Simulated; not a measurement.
# TiZn2O4: gradients and densities at the nuclei, part 3 of 3

Wanted: quadrupolar parameters for every site of TiZn2O4, with a sense of how robust they are. The cell is a computed entry of the Materials Project. Planned: a single point, then r2SCAN, then a check of width with method with grid.

DFT, PBE, plane-wave PAW, default files, scalar-relativistic, as far as a step names no other. The steps go on from the part before.

## (4) A check on settings: scf.occupations.width removed, scf.occupations.method = tetrahedron, kpoints.mp_grid.grid = [1, 1, 1]

The input, input.yaml:

```yaml
crystal:
  lattice:
    - [6.075984, 0.0, 0.0]
    - [0.0, 6.075984, 0.0]
    - [0.0, 0.0, 8.515636]
  atoms:
    - { symbol: Ti, position: [0.5, 0.239276, 0.0] }
    - { symbol: Ti, position: [0.760724, 0.5, 0.25] }
    - { symbol: Ti, position: [0.239276, 0.5, 0.75] }
    - { symbol: Ti, position: [0.5, 0.760724, 0.5] }
    - { symbol: Zn, position: [0.252757, 0.252757, 0.375] }
    - { symbol: Zn, position: [0.747243, 0.252757, 0.625] }
    - { symbol: Zn, position: [0.252757, 0.747243, 0.125] }
    - { symbol: Zn, position: [0.747243, 0.747243, 0.875] }
    - { symbol: Zn, position: [0.0, 0.244894, 0.0] }
    - { symbol: Zn, position: [0.755106, 0.0, 0.25] }
    - { symbol: Zn, position: [0.244894, 0.0, 0.75] }
    - { symbol: Zn, position: [0.0, 0.755106, 0.5] }
    - { symbol: O, position: [0.973863, 0.734282, 0.249331] }
    - { symbol: O, position: [0.265718, 0.973863, 0.499331] }
    - { symbol: O, position: [0.734282, 0.026137, 0.999331] }
    - { symbol: O, position: [0.973863, 0.265718, 0.250669] }
    - { symbol: O, position: [0.026137, 0.734282, 0.750669] }
    - { symbol: O, position: [0.026137, 0.265718, 0.749331] }
    - { symbol: O, position: [0.734282, 0.973863, 0.500669] }
    - { symbol: O, position: [0.265718, 0.026137, 0.000669] }
    - { symbol: O, position: [0.51422, 0.266332, 0.231974] }
    - { symbol: O, position: [0.733668, 0.51422, 0.481974] }
    - { symbol: O, position: [0.266332, 0.48578, 0.981974] }
    - { symbol: O, position: [0.51422, 0.733668, 0.268026] }
    - { symbol: O, position: [0.48578, 0.266332, 0.768026] }
    - { symbol: O, position: [0.48578, 0.733668, 0.731974] }
    - { symbol: O, position: [0.266332, 0.51422, 0.518026] }
    - { symbol: O, position: [0.733668, 0.48578, 0.018026] }
kpoints:
  mp_grid: { grid: [1, 1, 1] }
scf:
  occupations: { method: tetrahedron }
hamiltonian:
  xc: pbe
  pseudopotentials: { kind: paw }
output:
  forces: true
  stress: true
  populations: true
  efg:
    quadrupole_moments_barn: { Ti: 0.247, Zn: 0.122, O: -0.02558 }
    contact_densities: true
```

Started as:

```bash
dft run input.yaml --threads 1 --pin off --max-ram 2560MiB --backend cpu --events-out ev --progress --plain --runs-dir out
```

The program printed:

```text
Warning: scf.occupations.method: one k-point leaves the tetrahedra no width, so the bands are filled by fermi_dirac at 0.0002 eV. In a gap the Fermi level, from which typed energy windows count, stands in the middle, and a product that sums over its own mesh keeps the tetrahedra and counts from the valence top. Type a smearing to choose the width, or fixed for an insulator
Warning: RAYON_NUM_THREADS=1 ignored (pool sized by the plan → 1); use --threads N
Engine: dft, aarch64-unknown-linux-gnu
Pseudopotentials: kind: paw
Pseudopotential: Ti, paw, valence charge 12, recommended cutoff 420 eV (normal), Ti.paw
Pseudopotential: Zn, paw, valence charge 12, recommended cutoff 420 eV (normal), Zn.paw
Pseudopotential: O, paw, valence charge 6, recommended cutoff 420 eV (normal), O.paw
Functional definition: PBE
  parameter kappa = 0.804
  parameter beta = 0.06672455060314922
  exchange = pbe_x(kappa = kappa, mu = beta*pi^2/3)
  correlation = pbe_c(beta = beta)
Crystal: 28 atoms, lattice volume = 314.377 Å³
Basis set: ecut = 420 eV, 6177 PW (Γ), exchange–correlation on 90×90×120 points (8 copies of the dense FFT grid, shifted against one another)
Bands: 148, of which v1, the nominal top of the filled ones, is band 120 counted from 1 (119 counted from 0)
Symmetry: 8 space group operations
Space group: P4122 (ITA 91), of the structure as read, at distance tolerance 6.8e-5 Å
k-points: 1
Non-local potential: Ti, projectors of the file, l = 0: 3, l = 1: 2, l = 2: 3, l = 3: 1
Non-local potential: Zn, projectors of the file, l = 0: 2, l = 1: 2, l = 2: 3, l = 3: 1
Non-local potential: O, projectors of the file, l = 0: 2, l = 1: 2, l = 2: 1
PAW form: soft (Blöchl's): semilocal exchange-correlation on the pseudo side does not see the compensation charge
PAW one-centre angular grid: Ti, 590 points (default); XC on 64 Gauss nodes
PAW one-centre angular grid: Zn, 590 points (default); XC on 64 Gauss nodes
PAW one-centre angular grid: O, 110 points (default); XC on 64 Gauss nodes
Initial density: superposition of atomic densities (neutral atoms: chi_scale 0, normalization atom), corrected by the library's trained network
Initial wavefunctions: pseudopotential atomic-orbital guess
Functional: x = pbe(κ = 0.804, μ = 0.2195149727645171), c = pbe(β = 0.06672455060314922)
SCF iter   1: F=—  HF=-45645.957541 eV  |F-HF|=—  |Δ(HF+E_count)|=         —  Δρ=1.14e-2  dr2=2.40e-1  ethr=1.77e-3  ⟨swp⟩=5.0  Hψ=550  notcnv=0  defer=14
preconditioner: auto → Resta (q_TF=auto, 2.608 Å⁻¹)  ε∞=9.7  [insulator: Δε(μ)=2.430 eV  Ē_g=10.238 eV  σ=0.000 eV  W_gap=1.00  n_scr=98 (ndim 8)  ℏωp=30.2 eV  f_vac=0.031  D(μ)=0.00/eV (n_scr^D=0)  ε∞_Penn≈9.7]
SCF iter   2: F=—  HF=-45645.913686 eV  |F-HF|=—  |Δ(HF+E_count)|=   4.39e-2  Δρ=5.62e-3  dr2=5.14e-2  ethr=9.98e-5  ⟨swp⟩=2.0  Hψ=213  notcnv=0  defer=24
SCF iter   3: F=—  HF=-45645.909307 eV  |F-HF|=—  |Δ(HF+E_count)|=   4.38e-3  Δρ=2.77e-3  dr2=1.27e-2  ethr=2.14e-5  ⟨swp⟩=3.0  Hψ=216  notcnv=0  defer=24
SCF iter   4: F=—  HF=-45645.909458 eV  |F-HF|=—  |Δ(HF+E_count)|=   1.51e-4  Δρ=5.78e-4  dr2=1.01e-3  ethr=5.29e-6  ⟨swp⟩=3.0  Hψ=217  notcnv=0  defer=24
SCF iter   5: F=—  HF=-45645.909948 eV  |F-HF|=—  |Δ(HF+E_count)|=   4.90e-4  Δρ=2.33e-4  dr2=2.00e-4  ethr=4.20e-7  ⟨swp⟩=2.0  Hψ=216  notcnv=0  defer=24
SCF iter   6: F=—  HF=-45645.910062 eV  |F-HF|=—  |Δ(HF+E_count)|=   1.14e-4  Δρ=1.97e-4  dr2=7.80e-5  ethr=8.33e-8  ⟨swp⟩=3.0  Hψ=217  notcnv=0  defer=24
SCF iter   7: F=—  HF=-45645.910034 eV  |F-HF|=—  |Δ(HF+E_count)|=   2.82e-5  Δρ=4.44e-5  dr2=7.79e-6  ethr=3.25e-8  ⟨swp⟩=2.0  Hψ=240  notcnv=0  defer=24
SCF iter   8: F=—  HF=-45645.909333 eV  |F-HF|=—  |Δ(HF+E_count)|=   7.01e-4  Δρ=1.24e-5  dr2=5.09e-7  ethr=3.24e-9  ⟨swp⟩=2.0  Hψ=248  notcnv=0  defer=24
SCF iter   9: F=-45645.909333 eV  HF=-45645.909333 eV  |F-HF|=5.48e-8  |Δ(HF+E_count)|=   3.63e-7  Δρ=5.56e-6  dr2=7.52e-8  ethr=4.17e-11  ⟨swp⟩=10.0  Hψ=659  notcnv=0
SCF 1 converged in 9 iterations: F = -45645.909333 eV  dr2 = 7.52e-8
SCF converged after 9 iterations
Free energy (F): -45645.909333 eV
Harris-Foulkes:  -45645.909333 eV  (|F-HF|=5.48e-8)
Internal energy: -45645.909333 eV  (E = F + TS)
E sigma→0 (E₀):  -45645.909333 eV
Fermi energy:    9.044836 eV
--- Per-component energies (eV) ---
  E_band       = -487.393079
  E_kinetic    = 4937.553971
  E_local      = -22182.164092  (includes V_loc(G=0)·N_el)
  E_nonlocal   = 5747.501275
  E_hartree    = 8952.789527
  E_xc         = -2659.449260
  E_vxc        = -2400.145554  (∫ρ·V_xc dr)
  E_paw        = -21381.441440  (= ΣΔE_a)
  E_vpaw       = -4495.744727  (= ΣTr[D̂ρ^β])
  E_aug_tail   = 0.037018  (compensation charges beyond the density's cutoff)
  E_ewald      = -19060.736332
  E_smearing   = -0.000000  (= −TS)
  E_closure    = 0.000000  (closes the sum)
  Σ components = -45645.909333   (vs F -45645.909333, Δ=0.00e0)
--- Forces (eV/Å), atoms counted from 1 ---
  atom   1  Ti    -0.00000000    -0.24071148     0.00000000
  atom   2  Ti     0.24071148     0.00000000     0.00000000
  atom   3  Ti    -0.24071148     0.00000000     0.00000000
  atom   4  Ti    -0.00000000     0.24071148     0.00000000
  atom   5  Zn    -0.02683461    -0.02683461     0.00000000
  atom   6  Zn     0.02683461    -0.02683461     0.00000000
  atom   7  Zn    -0.02683461     0.02683461     0.00000000
  atom   8  Zn     0.02683461     0.02683461    -0.00000000
  atom   9  Zn    -0.00000000     0.03505201     0.00000000
  atom  10  Zn    -0.03505201     0.00000000     0.00000000
  atom  11  Zn     0.03505201     0.00000000     0.00000000
  atom  12  Zn    -0.00000000    -0.03505201     0.00000000
  atom  13  O     -0.08265492     0.03126342     0.08897123
  atom  14  O     -0.03126342    -0.08265492     0.08897123
  atom  15  O      0.03126342     0.08265492     0.08897123
  atom  16  O     -0.08265492    -0.03126342    -0.08897123
  atom  17  O      0.08265492     0.03126342    -0.08897123
  atom  18  O      0.08265492    -0.03126342     0.08897123
  atom  19  O      0.03126342    -0.08265492    -0.08897123
  atom  20  O     -0.03126342     0.08265492    -0.08897123
  atom  21  O     -0.07267697     0.02387609    -0.32802418
  atom  22  O     -0.02387609    -0.07267697    -0.32802418
  atom  23  O      0.02387609     0.07267697    -0.32802418
  atom  24  O     -0.07267697    -0.02387609     0.32802418
  atom  25  O      0.07267697     0.02387609     0.32802418
  atom  26  O      0.07267697    -0.02387609    -0.32802418
  atom  27  O      0.02387609    -0.07267697     0.32802418
  atom  28  O     -0.02387609     0.07267697     0.32802418
  max |Σ_I F_I| component: 5.55e-17 eV/Å
--- Stress (GPa, compression-positive) ---
        2.327951       0.000000       0.000000
        0.000000       2.327951      -0.000000
        0.000000       0.000000      -5.755527
  P = ⅓ Tr σ = -0.3665 GPa (-3.665 kbar)
--- PAW observables at the nuclei: V_zz in 10²¹ V/m², potentials from the cell's mean, atoms counted from 1 ---
  atom   1  Ti V_zz =    -0.879583   η = 0.1383   by run symmetry: allowed   C_q = -5.2533 MHz
            electrostatic potential = -2526.960694 V   contact ρ = 56791.001678 e/Å³
  atom   2  Ti V_zz =    -0.879583   η = 0.1383   by run symmetry: allowed   C_q = -5.2533 MHz
            electrostatic potential = -2526.960694 V   contact ρ = 56791.001678 e/Å³
  atom   3  Ti V_zz =    -0.879583   η = 0.1383   by run symmetry: allowed   C_q = -5.2533 MHz
            electrostatic potential = -2526.960694 V   contact ρ = 56791.001678 e/Å³
  atom   4  Ti V_zz =    -0.879583   η = 0.1383   by run symmetry: allowed   C_q = -5.2533 MHz
            electrostatic potential = -2526.960694 V   contact ρ = 56791.001678 e/Å³
  atom   5  Zn V_zz =    +2.226879   η = 0.2934   by run symmetry: allowed   C_q = +6.5692 MHz
            electrostatic potential = -3944.864319 V   contact ρ = 166585.360986 e/Å³
  atom   6  Zn V_zz =    +2.226879   η = 0.2934   by run symmetry: allowed   C_q = +6.5692 MHz
            electrostatic potential = -3944.864319 V   contact ρ = 166585.360986 e/Å³
  atom   7  Zn V_zz =    +2.226879   η = 0.2934   by run symmetry: allowed   C_q = +6.5692 MHz
            electrostatic potential = -3944.864319 V   contact ρ = 166585.360986 e/Å³
  atom   8  Zn V_zz =    +2.226879   η = 0.2934   by run symmetry: allowed   C_q = +6.5692 MHz
            electrostatic potential = -3944.864319 V   contact ρ = 166585.360986 e/Å³
  atom   9  Zn V_zz =    -2.862732   η = 0.2461   by run symmetry: allowed   C_q = -8.4449 MHz
            electrostatic potential = -3945.052888 V   contact ρ = 166580.641262 e/Å³
  atom  10  Zn V_zz =    -2.862732   η = 0.2461   by run symmetry: allowed   C_q = -8.4449 MHz
            electrostatic potential = -3945.052888 V   contact ρ = 166580.641262 e/Å³
  atom  11  Zn V_zz =    -2.862732   η = 0.2461   by run symmetry: allowed   C_q = -8.4449 MHz
            electrostatic potential = -3945.052888 V   contact ρ = 166580.641262 e/Å³
  atom  12  Zn V_zz =    -2.862732   η = 0.2461   by run symmetry: allowed   C_q = -8.4449 MHz
            electrostatic potential = -3945.052888 V   contact ρ = 166580.641262 e/Å³
  atom  13  O  V_zz =    +3.442404   η = 0.6195   by run symmetry: allowed   C_q = -2.1292 MHz
            electrostatic potential = -624.463044 V   contact ρ = 2156.688392 e/Å³
  atom  14  O  V_zz =    +3.442404   η = 0.6195   by run symmetry: allowed   C_q = -2.1292 MHz
            electrostatic potential = -624.463044 V   contact ρ = 2156.688392 e/Å³
  atom  15  O  V_zz =    +3.442404   η = 0.6195   by run symmetry: allowed   C_q = -2.1292 MHz
            electrostatic potential = -624.463044 V   contact ρ = 2156.688392 e/Å³
  atom  16  O  V_zz =    +3.442404   η = 0.6195   by run symmetry: allowed   C_q = -2.1292 MHz
            electrostatic potential = -624.463044 V   contact ρ = 2156.688392 e/Å³
  atom  17  O  V_zz =    +3.442404   η = 0.6195   by run symmetry: allowed   C_q = -2.1292 MHz
            electrostatic potential = -624.463044 V   contact ρ = 2156.688392 e/Å³
  atom  18  O  V_zz =    +3.442404   η = 0.6195   by run symmetry: allowed   C_q = -2.1292 MHz
            electrostatic potential = -624.463044 V   contact ρ = 2156.688392 e/Å³
  atom  19  O  V_zz =    +3.442404   η = 0.6195   by run symmetry: allowed   C_q = -2.1292 MHz
            electrostatic potential = -624.463044 V   contact ρ = 2156.688392 e/Å³
  atom  20  O  V_zz =    +3.442404   η = 0.6195   by run symmetry: allowed   C_q = -2.1292 MHz
            electrostatic potential = -624.463044 V   contact ρ = 2156.688392 e/Å³
  atom  21  O  V_zz =    +3.346146   η = 0.1564   by run symmetry: allowed   C_q = -2.0697 MHz
            electrostatic potential = -624.559733 V   contact ρ = 2156.368503 e/Å³
  atom  22  O  V_zz =    +3.346146   η = 0.1564   by run symmetry: allowed   C_q = -2.0697 MHz
            electrostatic potential = -624.559733 V   contact ρ = 2156.368503 e/Å³
  atom  23  O  V_zz =    +3.346146   η = 0.1564   by run symmetry: allowed   C_q = -2.0697 MHz
            electrostatic potential = -624.559733 V   contact ρ = 2156.368503 e/Å³
  atom  24  O  V_zz =    +3.346146   η = 0.1564   by run symmetry: allowed   C_q = -2.0697 MHz
            electrostatic potential = -624.559733 V   contact ρ = 2156.368503 e/Å³
  atom  25  O  V_zz =    +3.346146   η = 0.1564   by run symmetry: allowed   C_q = -2.0697 MHz
            electrostatic potential = -624.559733 V   contact ρ = 2156.368503 e/Å³
  atom  26  O  V_zz =    +3.346146   η = 0.1564   by run symmetry: allowed   C_q = -2.0697 MHz
            electrostatic potential = -624.559733 V   contact ρ = 2156.368503 e/Å³
  atom  27  O  V_zz =    +3.346146   η = 0.1564   by run symmetry: allowed   C_q = -2.0697 MHz
            electrostatic potential = -624.559733 V   contact ρ = 2156.368503 e/Å³
  atom  28  O  V_zz =    +3.346146   η = 0.1564   by run symmetry: allowed   C_q = -2.0697 MHz
            electrostatic potential = -624.559733 V   contact ρ = 2156.368503 e/Å³
--- Band table (eV) ---
  k-point 0: bands = ["-48.7381", "-48.7264", "-48.7264", "-48.7147", "-25.1761", "-25.0975", "-25.0975", "-25.0016", "-24.9928", "-24.9802", "-24.9802", "-24.9372", "-24.9361", "-24.9223", "-24.9065", "-24.9065", "-9.9279", "-9.2832", "-9.2832", "-8.8473", "-8.8473", "-8.8352", "-8.7789", "-8.7759", "-8.7759", "-8.7703", "-8.7322", "-8.7132", "-8.6084", "-8.5648", "-8.5648", "-8.5033", "1.3489", "2.0935", "2.0935", "2.3822", "2.4422", "2.4422", "2.4570", "2.4570", "2.6086", "2.6537", "2.6739", "2.6739", "2.6758", "2.7180", "2.7405", "2.8218", "2.8382", "2.8571", "2.9337", "2.9655", "2.9696", "2.9696", "3.0185", "3.0185", "3.0537", "3.0619", "3.0619", "3.0828", "3.1601", "3.1904", "3.2303", "3.2303", "3.3171", "3.3578", "3.3880", "3.3880", "3.5138", "3.5489", "3.5489", "3.5699", "3.6200", "3.8099", "3.8188", "3.8188", "3.9790", "4.1976", "4.1976", "4.3513", "4.6449", "4.6449", "4.8218", "4.8939", "4.9054", "4.9375", "5.0532", "5.0532", "5.0744", "5.3174", "5.3453", "5.3453", "5.4141", "5.4888", "5.6864", "5.6864", "5.8758", "5.8763", "5.8763", "5.9598", "5.9598", "5.9668", "6.2859", "6.2859", "6.3411", "6.4151", "6.5829", "6.6630", "6.7587", "7.0151", "7.0762", "7.0762", "7.4423", "7.4423", "7.4695", "7.4889", "7.8227", "7.8691", "7.8691", "7.8734", "10.2163", "10.7036", "10.7036", "10.7981", "11.0353", "11.0770", "11.0770", "11.0860", "11.0917", "11.1373", "11.1373", "11.1831", "11.2721", "12.6418", "12.6418", "13.2896", "13.5348", "13.8344", "13.8344", "13.8408", "13.9004", "14.0915", "14.3074", "14.3074", "14.7437", "15.1480", "15.1480", "16.0124"]
--- Löwdin populations: 28 sites ---
  site symbol       q [e]
     0     Ti     10.6909
     1     Ti     10.6909
     2     Ti     10.6909
     3     Ti     10.6909
     4     Zn     10.4967
     5     Zn     10.4967
     6     Zn     10.4967
     7     Zn     10.4967
     8     Zn     10.4946
     9     Zn     10.4946
    10     Zn     10.4946
    11     Zn     10.4946
    12      O      7.0247
    13      O      7.0247
    14      O      7.0247
    15      O      7.0247
    16      O      7.0247
    17      O      7.0247
    18      O      7.0247
    19      O      7.0247
    20      O      6.9347
    21      O      6.9347
    22      O      6.9347
    23      O      6.9347
    24      O      6.9347
    25      O      6.9347
    26      O      6.9347
    27      O      6.9347
  spilling = 0.006650 (of n_electrons = 240.000000)
```

Run time: 8.9 s. Hardware: 1 thread of Arm Neoverse V1, shared host; peak memory 0.55 GiB.

At the end: gap on the mesh 2.34 eV, largest force 0.337 eV/Å, pressure -0.4 GPa.

Against step 2 (V_zz in 10²¹ V/m²):

| site | atoms | V_zz, PBE | V_zz, new settings | η, PBE | η, new settings |
| --- | --- | --- | --- | --- | --- |
| Ti | 1, 2, 3, … | -0.48 | -0.88 | 0.31 | 0.14 |
| Zn5 | 5, 6, 7, … | 0.59 | 2.23 | 0.24 | 0.29 |
| Zn9 | 9, 10, 11, … | -1.49 | -2.86 | 0.45 | 0.25 |
| O13 | 13, 14, 15, … | 3.30 | 3.44 | 0.43 | 0.62 |
| O21 | 21, 22, 23, … | 3.48 | 3.35 | 0.31 | 0.16 |

The sizes of the gradients above 0.15 moved by 82 % in the median, over a factor of two at the site that moves most (small gradients counted from 0.15; Zn5, 0.59 to 2.23). The free energy moved by +110.8 meV/atom. These settings are under the usual standard, and the error shows.

## (5) From gradients to spectra (values of step 2)

⁶⁷Zn (I = 5/2, Q = 122.0 mb) at 7.05 T, Larmor frequency 18.8 MHz. Second-order quadrupolar shifts of the central transition; chemical shifts are not computed, so all sites share one zero.

| site | count | C_Q (MHz) | η | ν_Q (MHz) | δ_QIS (ppm) |
| --- | --- | --- | --- | --- | --- |
| Zn5 | 4 | 1.74 | 0.24 | 0.261 | -52.3 |
| Zn9 | 4 | -4.38 | 0.45 | 0.658 | -348.0 |

⁶⁷Zn central transition, under fast magic-angle spinning:

kHz, intensity and a bar:
```
    -16.4          0 
    -15.4          2 #
    -14.4          2 #
    -13.4          2 #
    -12.4          4 #
    -11.4          8 ###
    -10.4         10 ###
     -9.4         14 ####
     -8.4         24 #######
     -7.5         18 #####
     -6.5         17 #####
     -5.5         20 ######
     -4.5         24 #######
     -3.5         17 #####
     -2.5         22 ######
     -1.5        100 ##############################
     -0.5         98 ##############################
      0.5          1
```

## (6) What came out

The summary covers parts 1 to 3.

| quantity | value |
| --- | --- |
| state (step 2) | gap on the mesh 2.35 eV, largest force 0.058 eV/Å, pressure -1.2 GPa |
| V_zz by site, step 2 (10²¹ V/m²) | Ti -0.48, Zn5 0.59, Zn9 -1.49, O13 3.30, O21 3.48 |
| largest C_Q in size, step 2 | 4.38 MHz, ⁶⁷Zn at Zn9 |
| step 3 (functional r2SCAN) against step 2 | 6 % in the median, 10 % at the site that moves most (small gradients counted from 0.15; Ti, -0.48 to -0.53) |
| step 4 (scf.occupations.width removed, scf.occupations.method = tetrahedron, kpoints.mp_grid.grid = [1, 1, 1]) against step 2 | 82 % in the median, over a factor of two at the site that moves most (small gradients counted from 0.15; Zn5, 0.59 to 2.23); coarse settings |

Site O21 (2 Ti at 1.98–2.07 Å, 2 Zn at 2.00–2.19 Å) carries the largest gradient. Between PBE and r2SCAN the gradients differ by up to 10 %. At 7.05 T the ⁶⁷Zn line of the largest coupling listed spans about 15 kHz under magic-angle spinning and 45 kHz static, from the quadrupolar part alone (no shift anisotropy).

These are semilocal Kohn-Sham gaps, which aren't the measured quantity. Such gaps usually fall short of the measured ones.
